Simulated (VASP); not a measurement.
# CsI (Fm-3m) in VASP: equation of state

How stiff is CsI in PBE, and what volume does it want? The cell is scaled to several volumes.

Everything below comes from runs of VASP 6.6.1. Logs are shortened: lines on timing, memory, paths and dates and some standing lists are left out, and cuts for length are marked.

### Step 1. The structure

It takes space group Fm-3m (No. 225, cubic). Conventional cell: a = 7.810 Å, b = 7.810 Å, c = 7.810 Å, α = 90.00°, β = 90.00°, γ = 90.00°. Cs (site symmetry m-3m) has 6 I at 3.91 Å as nearest neighbours. Around I (site symmetry m-3m) lie 6 Cs at 3.91 Å.

The cell comes from a database or a generator and needn't be the stable form of this composition.

### Step 2. Equation of state, PBE, 55.98 Å³/atom (volume scaled by 0.94)

INCAR reads:

```
SYSTEM = CsI
ALGO = Normal
EDIFF = 1E-7
ENCUT = 520
GGA = PE
ISIF = 2
ISMEAR = -1
LASPH = .TRUE.
LCHARG = .FALSE.
LREAL = .FALSE.
LWAVE = .FALSE.
NBANDS = 15
NELM = 60
PREC = Accurate
SIGMA = 0.05
```

KPOINTS reads:

```
k-points
0
G
  6 6 6
  0 0 0
```

POSCAR reads:

```
CsI
1.0
    0.0000000000      3.8253633479      3.8253633479
    3.8253633479      0.0000000000      3.8253633479
    3.8253633479      3.8253633479      0.0000000000
Cs I
1 1
Direct
    0.0000000000      0.0000000000      0.0000000000
    0.5000000000      0.5000000000      0.5000000000
```

Potentials or basis: VASP PAW PBE potentials, release 64 (Cs_sv, I).

Launch:

```console
$ cat potpaw_PBE.64/Cs_sv/POTCAR potpaw_PBE.64/I/POTCAR > POTCAR
$ mpirun -np 1 vasp_std > vasp.out
```

OUTCAR:

```text
SYSTEM = CsI
   EDIFF = 1E-7
   ENCUT = 520
   GGA = PE
   ISIF = 2
   ISMEAR = -1
   LASPH = .TRUE.
   LREAL = .FALSE.
   NELM = 60
   PREC = Accurate

 ion  position               nearest neighbor table
   1  0.000  0.000  0.000-
   2  0.500  0.500  0.500-

  LATTYP: Found a face centered cubic cell.
 ALAT       =     7.6507266958

  Lattice vectors:

 A1 = (   0.0000000000,   3.8253633479,   3.8253633479)
 A2 = (   3.8253633479,   0.0000000000,   3.8253633479)
 A3 = (   3.8253633479,   3.8253633479,   0.0000000000)

Analysis of symmetry for initial positions (statically):
=====================================================================
 Subroutine PRICEL returns:
 Original cell was already a primitive cell.

 Routine SETGRP: Setting up the symmetry group for a
 face centered cubic supercell.

 Subroutine GETGRP returns: Found 48 space group operations
 (whereof 48 operations were pure point group operations)
 out of a pool of 48 trial point group operations.

The static configuration has the point symmetry O_h .

Analysis of symmetry for dynamics (positions and initial velocities):
=====================================================================
 Subroutine PRICEL returns:
 Original cell was already a primitive cell.

 Routine SETGRP: Setting up the symmetry group for a
 face centered cubic supercell.

 Subroutine GETGRP returns: Found 48 space group operations
 (whereof 48 operations were pure point group operations)
 out of a pool of 48 trial point group operations.

The dynamic configuration has the point symmetry O_h .

 Subroutine INISYM returns: Found 48 space group operations
 (whereof 48 operations are pure point group operations),
 and found     1 'primitive' translations

----------------------------------------------------------------------------------------

                                     Primitive cell

  volume of cell :     111.9562

  direct lattice vectors                    reciprocal lattice vectors
     0.000000000  3.825363348  3.825363348    -0.130706538  0.130706538  0.130706538
     3.825363348  0.000000000  3.825363348     0.130706538 -0.130706538  0.130706538
     3.825363348  3.825363348  0.000000000     0.130706538  0.130706538 -0.130706538

  length of vectors
     5.409880728  5.409880728  5.409880728     0.226390365  0.226390365  0.226390365

  position of ions in fractional coordinates (direct lattice)
     0.000000000  0.000000000  0.000000000
     0.500000000  0.500000000  0.500000000

  ion indices of the primitive-cell ions
   primitive index   ion index
                 1           1
                 2           2

[... 75 lines left out ...]
   EMIN   =  10.00;   EMAX   =-10.00  energy-range for DOS
   EFERMI =   0.00;   METHOD = LEGACY
   ISMEAR =    -1;   SIGMA  =   0.05  broadening in eV -4-tet -1-fermi 0-gaus
   EFERMI_NEDOS =   21; number of points for ismear=-14 and -15
   IALGO  =     38    algorithm
   IMIX   =      4    mixing-type and parameters
     AMIX     =   0.40;   BMIX     =  1.00
     AMIX_MAG =   1.60;   BMIX_MAG =  1.00
  volume/ion in A,a.u.               =      55.98       377.76
  Fermi-wavevector in a.u.,A,eV,Ry     =   0.855918  1.617450  9.967567  0.732596
  Thomas-Fermi vector in A             =   1.972741
   LORBIT       =      0    0 simple, 1 ext, 2 COOP (PROOUT), +10 PAW based schemes
   GGA     = PE    functional components
   LHFCALC =     F    Hartree Fock is set to
   AEXX    =    0.0000 exact exchange contribution
   IVDW    =     0    specifies the selected vdW correction
   LEPSILON=     F    determine dielectric tensor
   LRPA    =     F    only Hartree local field effects (RPA)
 non-spin polarized calculation
  energy-cutoff  :      520.00
  volume of cell :      111.96
 maximum number of plane-waves:      3042
   NGX = 21   NGY = 21   NGZ = 21

 number of electron      16.0000000 magnetization

 Free energy of the ion-electron system (eV)
  ---------------------------------------------------
  ext. energy  EPLUGINS =         0.00000000
  ---------------------------------------------------
  free energy    TOTEN  =        -5.48471870 eV

  energy without entropy =       -5.48471870  energy(sigma->0) =       -5.48471870

 E-fermi :   0.6322     XC(G=0):  -6.9644

 val. band max:       -0.4711966377   @ k =   0.0000   0.0000   0.0000
 cond. band min:       3.5555133454   @ k =   0.0000   0.0000   0.0000
 fundamental gap:      4.0267099831
 Fermi energy:         0.6321825751

 k-point     1 :       0.0000    0.0000    0.0000
  band No.  band energies     occupation
      1     -20.3156      2.00000
      2     -10.7137      2.00000
      3      -7.1215      2.00000
      4      -7.1215      2.00000
      5      -7.1215      2.00000
      6      -0.4712      2.00000
      7      -0.4712      2.00000
      8      -0.4712      2.00000
      9       3.5555      0.00000
     10       5.1874      0.00000
     11       5.1874      0.00000
     12       5.1874      0.00000
     13       5.7748      0.00000
     14       5.7748      0.00000
[... 257 lines left out ...]
      2     -10.7003      2.00000
      3      -7.2949      2.00000
      4      -7.2338      2.00000
      5      -7.1221      2.00000
      6      -0.8589      2.00000
      7      -0.7333      2.00000
      8      -0.6381      2.00000
      9       4.5594      0.00000
     10       6.1165      0.00000
     11       6.1309      0.00000
     12       6.7381      0.00000
     13       7.4900      0.00000
     14       8.0585      0.00000
     15       8.9388      0.00000

------------------------ aborting loop because EDIFF is reached ----------------------------------------

  FORCE on cell =-STRESS in cart. coord.  units (eV):
  Direction    XX          YY          ZZ          XY          YZ          ZX
  --------------------------------------------------------------------------------------
  -------------------------------------------------------------------------------------
  Total        0.5762867      0.5762867      0.5762867      0.0000000     -0.0000000     -0.0000000
  in kB        8.2470974      8.2470974      8.2470974      0.0000000     -0.0000000     -0.0000000
  external PRESSURE =       8.2470974 kB  Pullay stress =       0.0000000 kB

 VOLUME and BASIS-vectors are now :
 -----------------------------------------------------------------------------
  energy-cutoff  :      520.00
  volume of cell :      111.96
      direct lattice vectors                 reciprocal lattice vectors
     0.000000000  3.825363348  3.825363348    -0.130706538  0.130706538  0.130706538
     3.825363348  0.000000000  3.825363348     0.130706538 -0.130706538  0.130706538
     3.825363348  3.825363348  0.000000000     0.130706538  0.130706538 -0.130706538

 POSITION                                       TOTAL-FORCE (eV/Angst)
 -----------------------------------------------------------------------------------
      0.00000      0.00000      0.00000        -0.000000     -0.000000      0.000000
      3.82536      3.82536      3.82536         0.000000      0.000000     -0.000000
 -----------------------------------------------------------------------------------
    total drift:                                0.000000     -0.000000     -0.000000

  FREE ENERGIE OF THE ION-ELECTRON SYSTEM (eV)
  ---------------------------------------------------
  free  energy   TOTEN  =        -5.4847186977 eV

  energy  without entropy=       -5.4847186976  energy(sigma->0) =       -5.48471870
```

OSZICAR:

```text
N       E                     dE             d eps       ncg     rms          rms(c)
DAV:   1     0.935532502998E+02    0.93553E+02   -0.59175E+03   480   0.861E+02
DAV:   2     0.338841361713E+01   -0.90165E+02   -0.81385E+02   714   0.138E+02
DAV:   3    -0.547886269519E+01   -0.88673E+01   -0.88363E+01   620   0.486E+01
DAV:   4    -0.560902502251E+01   -0.13016E+00   -0.13015E+00   564   0.734E+00
DAV:   5    -0.561105551239E+01   -0.20305E-02   -0.20304E-02   635   0.936E-01    0.162E+00
DAV:   6    -0.548182803677E+01    0.12923E+00   -0.14279E-01   592   0.158E+00    0.119E+00
DAV:   7    -0.547195765395E+01    0.98704E-02   -0.12488E-01   606   0.146E+00    0.677E-01
DAV:   8    -0.548378744874E+01   -0.11830E-01   -0.13970E-02   501   0.619E-01    0.889E-02
DAV:   9    -0.548446243489E+01   -0.67499E-03   -0.13779E-03   606   0.183E-01    0.647E-02
DAV:  10    -0.548470869795E+01   -0.24626E-03   -0.30093E-04   494   0.935E-02    0.420E-02
DAV:  11    -0.548471262233E+01   -0.39244E-05   -0.63399E-05   571   0.379E-02    0.508E-03
DAV:  12    -0.548471847711E+01   -0.58548E-05   -0.94887E-06   536   0.187E-02    0.981E-03
DAV:  13    -0.548471852397E+01   -0.46859E-07   -0.12556E-06   613   0.480E-03    0.247E-03
DAV:  14    -0.548471864320E+01   -0.11923E-06   -0.16376E-07   521   0.236E-03    0.606E-04
DAV:  15    -0.548471869766E+01   -0.54455E-07   -0.23641E-08   443   0.833E-04
   1 F= -.54847187E+01 E0= -.54847187E+01  d E =-.618829E-10
```

Wall time 32 s (1 thread of Intel Xeon Platinum 8488C (Sapphire Rapids), shared host); peak memory 0.24 GiB.

What came out:

* Free energy: -5.4847 eV
* Pressure: 0.8 GPa
* Band gap on the k mesh: 4.03 eV, direct

Caveat: spin-orbit coupling is left out, which moves the levels of the heavy elements.

[end of part 1 of 2]
